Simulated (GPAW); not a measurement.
# TaS2 (P-3m1) in GPAW: notebook

One crystal, TaS2, is run at these levels: LDA, PBEint, PBE, vdW-DF-cx; tasks: band structure, equation of state.

Program: GPAW 26.7.0. These are calculated values, not measurements. Logs are shortened: lines on timing, memory, paths and dates and some standing lists are left out, and cuts for length are marked. The log counts tension as positive stress, the text compression.

## 1. The structure

Symmetry: P-3m1, No. 164, trigonal system. Conventional cell: a = 3.350 Å, b = 3.350 Å, c = 5.860 Å, α = 90.00°, β = 90.00°, γ = 120.00°. Ta (site symmetry -3m) is surrounded by 6 S at 2.43 Å. Around S (site symmetry 3m) lie 3 Ta at 2.43 Å.

## 2. Band structure, LDA

Contents of run.py:

```python
from ase.dft.bandgap import bandgap
from ase.io import read, write
from ase.units import GPa
from gpaw import GPAW, PW

atoms = read('TaS2.cif')

calc = GPAW(mode=PW(1600),
            xc='LDA',
            kpts={'size': (7, 7, 4), 'gamma': True},
            occupations={'name': 'fermi-dirac', 'width': 0.05},
            setups='hgh',
            nbands=-13,
            convergence={'density': 1e-05, 'energy': 1e-05},
            maxiter=150,
            txt='gpaw.txt')
atoms.calc = calc
energy = atoms.get_potential_energy()
forces = atoms.get_forces()
stress = atoms.get_stress()
calc.write('gs.gpw')
write('result.traj', atoms)
print(f'Energy: {energy:.6f} eV')
print('Forces (eV/A):')
print(forces.round(4))
print('Stress (GPa):', (stress / GPa).round(3))
print('Fermi level:', round(calc.get_fermi_level(), 4), 'eV')
print(f'Gap: {bandgap(calc)[0]:.4f} eV, direct: {bandgap(calc, direct=True)[0]:.4f} eV')

path = atoms.cell.bandpath('GMKGALHA,LM,KH', npoints=80, eps=1e-4)
bs_calc = calc.fixed_density(kpts=path, symmetry='off', nbands=-24,
                             convergence={'bands': 'CBM+6.0', 'eigenstates': 1e-6}, txt='bands.txt')
bs = bs_calc.band_structure()
bs.write('bs.json')
print(f'Gap on the path: {bandgap(bs_calc)[0]:.4f} eV')
```

Contents of TaS2.cif:

```cif
data_TaS2
_cell_length_a 3.35000000
_cell_length_b 3.35000000
_cell_length_c 5.86000000
_cell_angle_alpha 90.00000000
_cell_angle_beta 90.00000000
_cell_angle_gamma 120.00000000
_space_group_name_H-M_alt 'P1'
_space_group_name_Hall 'P 1'
_space_group_IT_number 1
loop_
_space_group_symop_operation_xyz
'x,y,z'
loop_
_atom_site_label
_atom_site_type_symbol
_atom_site_symmetry_multiplicity
_atom_site_Wyckoff_symbol
_atom_site_fract_x
_atom_site_fract_y
_atom_site_fract_z
_atom_site_occupancy
Ta1 Ta 1 a 0.0000000000 0.0000000000 0.0000000000 1
S1 S 1 a 0.6666666667 0.3333333333 0.7500000000 1
S2 S 1 a 0.3333333333 0.6666666667 0.2500000000 1
```

Potentials or basis: HGH pseudopotentials, pw.

Started as:

```sh
$ OMP_NUM_THREADS=1 python run.py
```

gpaw.txt:

```text
__  _  _
 | _ |_)|_||  |
 |__||  | ||/\| - 26.7.0

Input parameters:
  mode=PW(ecut=1600.0),
  convergence={'density': 1e-05, 'energy': 1e-05},
  kpts=MonkhorstPack(size=(7, 7, 4), gamma=True),
  maxiter=150,
  nbands=-13,
  occupations=Occupations(name='fermi-dirac', width=0.05),
  setups={'default': 'hgh'},
  xc=XC(name='LDA')

Diagonalizing LCAO Hamiltonian
Converting LCAO to pw mode

            S

         S

       Ta

Atoms  # Å, Bohr magnetons
|   | symbol |         x |        y |        z |    initial magnetic moments |
|---|--------|-----------|----------|----------|-----------------------------|
| 0 |     Ta |  0.000000 | 0.000000 | 0.000000 | ( 0.0000,  0.0000,  0.0000) |
| 1 |      S |  1.675000 | 0.967062 | 4.395000 | ( 0.0000,  0.0000,  0.0000) |
| 2 |      S | -0.000000 | 1.934123 | 1.465000 | ( 0.0000,  0.0000,  0.0000) |

Unit cell  # Å
| periodic |         x |        y |        z |  lengths |     angles |
|----------|-----------|----------|----------|----------|------------|
|      yes |  3.350000 | 0.000000 | 0.000000 | 3.350000 |  90.000000 |
|      yes | -1.675000 | 2.901185 | 0.000000 | 3.350000 |  90.000000 |
|      yes |  0.000000 | 0.000000 | 5.860000 | 5.860000 | 120.000000 |

Number of symmetries: 12
Symmetry operations  # r_c * U_cc + t_c -> r_c
|    | kind |            matrix            |
|----|------|------------------------------|
|  0 |  σ   |  1, 1, 0,  0,-1, 0,  0, 0, 1 |
|  1 |  S6  |  1, 1, 0, -1, 0, 0,  0, 0,-1 |
|  2 |  E   |  1, 0, 0,  0, 1, 0,  0, 0, 1 |
|  3 |  C2  |  1, 0, 0, -1,-1, 0,  0, 0,-1 |
|  4 |  C2  |  0, 1, 0,  1, 0, 0,  0, 0,-1 |
|  5 |  C3  |  0, 1, 0, -1,-1, 0,  0, 0, 1 |
|  6 |  S6  |  0,-1, 0,  1, 1, 0,  0, 0,-1 |
|  7 |  σ   |  0,-1, 0, -1, 0, 0,  0, 0, 1 |
|  8 |  σ   | -1, 0, 0,  1, 1, 0,  0, 0, 1 |
|  9 |  i   | -1, 0, 0,  0,-1, 0,  0, 0,-1 |
| 10 |  C3  | -1,-1, 0,  1, 0, 0,  0, 0, 1 |
| 11 |  C2  | -1,-1, 0,  0, 1, 0,  0, 0,-1 |

BZ-sampling:
  Number of BZ points: 196
  Number of IBZ points: 28

  Monkhorst-Pack size: [7, 7, 4]
  Monkhorst-Pack shift: [0.0, 0.0, 0.125]

K-points  # in reciprocal-cell coordinates
|     |                                coordinates |     weight |
|-----|--------------------------------------------|------------|
|   0 | (  0.00000000,   0.00000000,   0.00000000) | 0.00510204 |
|   1 | (  0.00000000,   0.00000000,   0.25000000) | 0.01020408 |
|   2 | (  0.00000000,   0.00000000,   0.50000000) | 0.00510204 |
|   3 | (  0.14285714,   0.00000000,  -0.25000000) | 0.03061224 |
|   4 | (  0.14285714,   0.00000000,   0.00000000) | 0.03061224 |
|   5 | (  0.14285714,   0.00000000,   0.25000000) | 0.03061224 |
|   6 | (  0.14285714,   0.00000000,   0.50000000) | 0.03061224 |
|   7 | (  0.28571429,  -0.14285714,   0.00000000) | 0.03061224 |
|   8 | (  0.28571429,  -0.14285714,   0.25000000) | 0.06122449 |
|   9 | (  0.28571429,  -0.14285714,   0.50000000) | 0.03061224 |
| ... |                                            |            |
|  27 | (  0.42857143,   0.42857143,   0.50000000) | 0.03061224 |

Plane wave coefficients: 8308
Cutoff: 1600.0 eV

Spin-components: 1 (collinear spins)
Bands:           21
Projectors:      14
Spin-degeneracy: 2
Datatype:        complex128

Parallelization:
  kpt:    1
  domain: 1
  band:   1

Density:
  Valence electrons: 17.0
  Components: 1
  Grid points: [32 32 56]
  Charge: 0.0  # |e|

Potential:
  Grid points: [32 32 56]

species:
  HGH setup for Ta
      Valence Z=5, rloc=0.74400
      Local part coeffs: 3.62312
      Projectors:
          l=0, rc=0.58180
          l=1, rc=0.77065
          l=2, rc=0.53437
      Diagonal coefficients of nonlocal parts:
          l=0:  2.00534,  3.02704
          l=1:  0.51857,  1.18538
          l=2: -2.20220, -1.66667

    LCAO basis set for Ta:
      Name: atompaw.sz
      This basis set was not loaded from a file
      Number of radial functions: 2
      Number of spherical harmonics: 6
        l=0, rc=8.9500 Bohr: 1s e=-0.203 f=2.000
        l=2, rc=8.9500 Bohr: 1d e=-0.135 f=3.000
      Number of RI-basis functions 0

  HGH setup for S
      Valence Z=6, rloc=0.42000
      Local part coeffs: -6.55449
      Projectors:
          l=0, rc=0.36176
          l=1, rc=0.40529
      Diagonal coefficients of nonlocal parts:
          l=0:  7.90530,  4.47170
          l=1:  3.86658,  0.00000

    LCAO basis set for S:
      Name: atompaw.sz
      This basis set was not loaded from a file
      Number of radial functions: 2
      Number of spherical harmonics: 4
        l=0, rc=8.9500 Bohr: 1s e=-0.635 f=2.000
        l=1, rc=8.9500 Bohr: 1p e=-0.261 f=4.000
      Number of RI-basis functions 0

Reference energy: 0.000000  # eV

eigensolver:
  PPCG
  Converge bands: occupied
  niter=2

density mixing:
  MSR1-Mixer
  Pratt-step length: 0.05
  Maximum mixing coefficient: 0.75
  Old densities: 10
  SVD Regularization: 0.005
  Good broyden scale: 1.0
  Trust region scale: 1.0
  Backstep threshold: 4.0
  History deletion threshold: 6.0
  Fourier metric: weight=20.0, sigma=0.015

occupation numbers:
  Fermi-Dirac:
    width: 0.0500  # eV

poisson solver:
  ecut: 12800.0  # eV

xc functional:
  name: None

convergence criteria:
- Maximum integral of absolute [dens]ity change: 1e-05 electrons / valence electron
- Maximum [total energy] change in last 3 cyles: 1e-05 eV / valence electron
- Maximum integral of absolute [eigenst]ate change: 4e-08 eV^2 / valence electron
maximum number of iterations: 150

SCF iterations
|iter     | |      energy | eigst |  dens |
|---------|-|-------------|-------|-------|
|iter:   1| | -700.119688 | +0.35 |       |
|iter:   2| | -700.117890 | -0.97 | -0.99 |
|iter:   3| | -699.929864 | -1.29 | -1.03 |
|iter:   4| | -699.832471 | -1.95 | -1.32 |
|iter:   5| | -699.753715 | -2.84 | -1.41 |
|iter:   6| | -699.751335 | -3.86 | -1.86 |
|iter:   7| | -699.751324 | -4.99 | -2.87 |
|iter:   8| | -699.751331c| -6.25 | -3.33 |
|iter:   9| | -699.751332c| -7.60c| -4.13 |
|iter:  10| | -699.751332c| -8.20c| -4.81 |
|iter:  11| | -699.751332c| -8.87c| -5.31c|

Converged in 11 steps
Energy contributions relative to reference atoms: (reference = 0.000000)

Energy contributions:
  Kinetic:         392.504099
  Coulomb:        -918.079444
  Zero:             -9.637618
  External:          0.000000
  Xc:             -164.527468
  Entropy:          -0.021802
  Spinorbit:         0.000000
  ----------------------------
  Free energy:    -699.762233
  Extrapolated:   -699.751332

dipole moment: (-4.187500, -7.252963, -14.650000)  # |e|*Ang

Fermi level: 6.171
Eigenvalues  # (at kpt = [0.000, 0.000, 0.000])
| band index |      eig [eV] | occ [0-2] |
|------------|---------------|-----------|
|          0 |        -8.985 |     2.000 |
|        ... |               |           |
|          2 |        -0.850 |     2.000 |
|          3 |         1.881 |     2.000 |
|          4 |         1.881 |     2.000 |
|          5 |         4.960 |     2.000 |
|          6 |         5.505 |     2.000 |
|          7 |         5.505 |     2.000 |
[... 8 lines left out ...]
|         16 |        15.155 |     0.000 |
|         17 |        17.611 |     0.000 |
|        ... |               |           |
|         20 |        20.125 |     0.000 |

No gap
No difference between direct/indirect transitions

Forces  # eV/Ang
|        x |       y |        z |
|----------|---------|----------|
|  0.00000 | 0.00000 |  0.00000 |  # Ta   0
| -0.00000 | 0.00000 | -0.71753 |  # S    1
|  0.00000 | 0.00000 |  0.71753 |  # S    2

Stress tensor  # eV/Ang^3
|        x |         y |         z |
|----------|-----------|-----------|
| 0.003130 |  0.000000 |  0.000000 |
| 0.000000 |  0.003130 | -0.000000 |
| 0.000000 | -0.000000 | -0.024364 |

# Writing to gs.gpw (mode='')
```

bands.txt:

```text
Diagonalizing LCAO Hamiltonian
Converting LCAO to pw mode
convergence criteria:
- Maximum integral of absolute [eigenst]ate change: 1e-06 eV^2 / valence electron
maximum number of iterations: 150

SCF iterations
|iter     | |      energy | eigst |  dens |
[... 87 lines left out ...]
         [0.5       , 0.        , 0.1       ],
         [0.5       , 0.        , 0.        ],
         [0.33333333, 0.33333333, 0.        ],
         [0.33333333, 0.33333333, 0.08333333],
         [0.33333333, 0.33333333, 0.16666667],
         [0.33333333, 0.33333333, 0.25      ],
         [0.33333333, 0.33333333, 0.33333333],
         [0.33333333, 0.33333333, 0.41666667],
         [0.33333333, 0.33333333, 0.5       ]])),
  maxiter=150,
  nbands=-24,
  occupations=Occupations(name='fermi-dirac', width=0.05),
  setups={'default': 'hgh'},
  symmetry=Symmetry(point_group=False, time_reversal=False),
  xc=XC(name='LDA')
```

Run time: 3.7 min. Hardware: 1 thread of Arm Neoverse V2, shared host; peak memory 0.89 GiB.

Results:

```
Free energy             : -699.7622 eV
Pressure                : 1.0 GPa
Largest force           : 0.718 eV/Å
Band gap along the path : none (metal or under the smearing width)
```

Forces on the atoms (eV/Å):
```
Ta   0.000  0.000  0.000
S    0.000  0.000 -0.718
S    0.000  0.000  0.718
```

Stress tensor (GPa, compression positive):
```
-0.50  0.00  0.00
 0.00 -0.50  0.00
 0.00  0.00  3.90
```

Levels at the corners of the path, in eV from the Fermi level:
```
point  band 5  band 6  band 7  band 8  band 9  band 10  band 11  band 12
    Γ   -4.29   -1.21   -0.67   -0.67   -0.05    -0.05     0.24     4.05
    M   -4.51   -4.14   -3.49   -2.23   -0.84     2.43     2.99     4.34
    K   -5.55   -3.82   -3.82   -3.24    1.17     2.15     2.15     4.06
    Γ   -4.29   -1.21   -0.67   -0.67   -0.05    -0.05     0.24     4.05
    A   -4.26   -3.56   -0.81   -0.81   -0.08    -0.08     1.22     4.49
    L   -4.39   -4.27   -2.21   -1.94   -1.29     2.42     2.98     4.44
    H   -5.50   -3.86   -3.55   -3.55    1.27     1.45     1.45     5.06
    A   -4.26   -3.56   -0.81   -0.81   -0.08    -0.08     1.22     4.49
    L   -4.39   -4.27   -2.21   -1.94   -1.29     2.42     2.98     4.44
    M   -4.51   -4.14   -3.49   -2.23   -0.84     2.43     2.99     4.34
    K   -5.55   -3.82   -3.82   -3.24    1.17     2.15     2.15     4.06
    H   -5.50   -3.86   -3.55   -3.55    1.27     1.45     1.45     5.06
```

Caveat: spin-orbit coupling is left out, which moves the levels of the heavy elements; HGH potentials are hard and often keep d shells in the core, so these values are rough.

(Continued in part 2 of 2.)
